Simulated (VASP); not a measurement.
Crystal: NbRh.

```xyz
2
Lattice="2.8420 0.0000 0.0000 0.0000 2.8420 0.0000 0.0000 0.0000 3.8090" Properties=species:S:1:pos:R:3 pbc="T T T"
Rh    1.4210    1.4210    1.9045
Nb    0.0000    0.0000    0.0000
```

- Program: VASP 6.6.1
- Task: relaxation of cell and atoms
- Functional: BEEF-vdW
- Potentials or basis: VASP PAW PBE potentials, release 64 (Rh_pv, Nb_sv)
- Cutoff: 600 eV
- k mesh: 9 × 9 × 7
- Occupations: fermi-dirac, width 0.05 eV
- Spin: no spin polarisation

At the start: pressure 9.1 GPa; volume 15.38 Å³/atom.

Where does the relaxation end?

Over 6 steps the energy falls by 18.2 meV/atom and the volume is 15.98 Å³/atom (+3.9 %); space group P4/mmm (No. 123, to 0.05 Å).

Step by step:
```csv
step,energy change (eV),largest force (eV/Å),pressure (GPa),volume (Å³)
1,0.0000,0.0000,9.14,30.77
2,0.1096,0.0000,-15.02,34.84
3,-0.0353,0.0000,-0.41,32.05
4,-0.0353,0.0000,-0.18,32.01
5,-0.0364,0.0000,-0.03,31.98
6,-0.0364,0.0000,-0.01,31.97
```

Final structure:
```xyz
2
Lattice="2.8646 0.0000 0.0000 0.0000 2.8646 0.0000 0.0000 0.0000 3.8959" Properties=species:S:1:pos:R:3 pbc="T T T"
Rh    1.4323    1.4323    1.9479
Nb    0.0000    0.0000    0.0000
```

Caveat: the PAW data sets were made with another functional, which shifts forces and pressure a little.

Time and hardware: the BEEF-vdW cell relaxation behind this (2 atoms in its input) took 2.1 min (wall time) on one MPI rank of Intel Xeon 6975P-C (Granite Rapids). The command was `mpirun -np 1 vasp_std > vasp.out`. The host was shared with other jobs, which can slow a run.
